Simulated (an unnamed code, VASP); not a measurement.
# Two plane-wave programs on CsI

```
Cs I
1.0
     4.56670    0.00000    0.00000
     0.00000    4.56670    0.00000
     0.00000    0.00000    4.93204
Cs I
1 1
Direct
  0.00000 0.00000 0.00000
  0.50000 0.50000 0.50000
```

Change from the starting cell: strain +0.000 along x and y, +0.080 along z, atoms carried along.

Alike in both runs: task single point; functional LDA; k mesh 6 × 6 × 6; occupations gaussian, width 0.05 eV; no spin polarisation.

```csv
,VASP,unnamed code
version,VASP 6.6.1,unnamed code
potentials or method,"VASP PAW LDA potentials, release 64 (Cs_sv, I)","scalar-relativistic, plane waves, PAW"
plane-wave cutoff (eV),520,420
valence electrons in the cell,16,26
```

|  | VASP | unnamed code | unnamed code less VASP |
| --- | --- | --- | --- |
| gap on the k mesh at the Fermi level (eV) | 3.11 | 3.11 | -0.006 |
| least direct gap on the mesh (eV) | 3.21 | 3.20 | -0.008 |
| pressure (GPa) | -1.9 | -2.0 | -0.03 |
| largest component of the traceless stress (GPa) | 0.85 | 0.85 | +0.001 |

The two sets of potentials don't hold the same shells in valence.

Caveats: spin-orbit coupling is left out, which moves the levels of the heavy elements. A k mesh can miss the band edges.

Time and hardware:

|  | VASP | unnamed code |
| --- | --- | --- |
| wall time | not given | 9.8 s |
| run on | 1 core | 1 thread |
| processor | Intel Xeon Platinum 8488C (Sapphire Rapids) | not recorded |
| launch command | `mpirun -np 1 vasp_std > vasp.out` | `dft run input.yaml --threads 1 --pin off --max-ram 1228MiB --backend cpu --events-out ev --progress --plain --runs-dir out` |

Each run was timed once on a host shared with other jobs, which can slow it. A time includes anything else that the run computed. The unnamed code was a development build. These times show the scale of the cost.
